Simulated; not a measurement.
Several inputs for K3CoN6O12

Cell: a COD entry, ions relaxed with PBE at fixed cell.

Space group Fm-3 (No. 202); a = 10.4600 Å.

| site | Wyckoff | site symmetry | x | y | z |
| --- | --- | --- | --- | --- | --- |
| K1 | 8c | 23. | 0.2500 | 0.7500 | 0.2500 |
| K3 | 4b | m-3. | 0.5000 | 0.5000 | 0.5000 |
| Co | 4a | m-3. | 0.0000 | 0.0000 | 0.0000 |
| N | 24e | mm2.. | 0.1860 | 0.5000 | 0.5000 |
| O | 48h | m.. | 0.5000 | 0.3970 | 0.2456 |

One atom of each set is listed; the run and its k-mesh use a cell of 22 atoms with edges of 7.40, 7.40, 7.40 Å.

Reference run. Method: Kohn–Sham DFT, PBE, plane waves and PAW, scalar-relativistic, collinear spin, 420 eV cutoff, Γ-centred 4×4×4 k-points, Fermi–Dirac smearing 0.02 eV. Start moments as typed (μB): 4 on each Co, none on the rest. The program fits them to the shells of the files, so those used differ somewhat.

It gives V_zz (10²¹ V/m²) O -19.98 (η 0.66), N -7.01 (η 0.15), among others. Each of these runs changes the input as listed (caps on SCF iterations aside):

A. output.populations: populations → Populations
B. kpoints.mp_grid.grid: [4, 4, 4] → [1, 1, 1]; hamiltonian.dispersion: not typed → d4
C. hamiltonian.hubbard: not typed → {sites: [{species: Co, l: d, u_eff: 5.0}], double_counting: fll}
D. scf.convergence.dr2_threshold: not typed → 0.0001

Q: How does each run end, and how far do the gradients move?

A: 

| run | O V_zz (η) | N V_zz (η) | largest change of a gradient tensor, all atoms | note |
| --- | --- | --- | --- | --- |
| A | – | – | – | refused: unknown field `Populations` |
| B | -20.0 (0.64) | -6.90 (0.15) | 0.22 | converged; mesh coarser than the reference's |
| C | -20.3 (0.61) | -7.49 (0.19) | 0.53 | converged |
| D | -19.98 (0.66) | -7.01 (0.15) | 0.00 | converged |

Run C moves them most, on O (V_zz from -19.98 to -20.3); against its own size the tensor moves most on N among sites above 0.3 (by 0.48, V_zz from -7.01 to -7.49). Run A holds a misspelt key.

In run B the shift comes from kpoints.mp_grid.grid: the other keys steer the path to self-consistency or leave the density as it is.

On the reference run: The start moments die out, and the run ends without spin.

Timing: 4 of the runs behind this (inputs of 22 atoms) needed 26 s to 4.8 min of wall time each, on one thread of Intel Xeon Platinum 8488C (Sapphire Rapids). Launch command: `dft run input.yaml --threads 1 --pin off --max-ram 3072MiB --backend cpu --events-out ev --progress --plain --runs-dir out`. The hosts were shared, and the program was a development build.
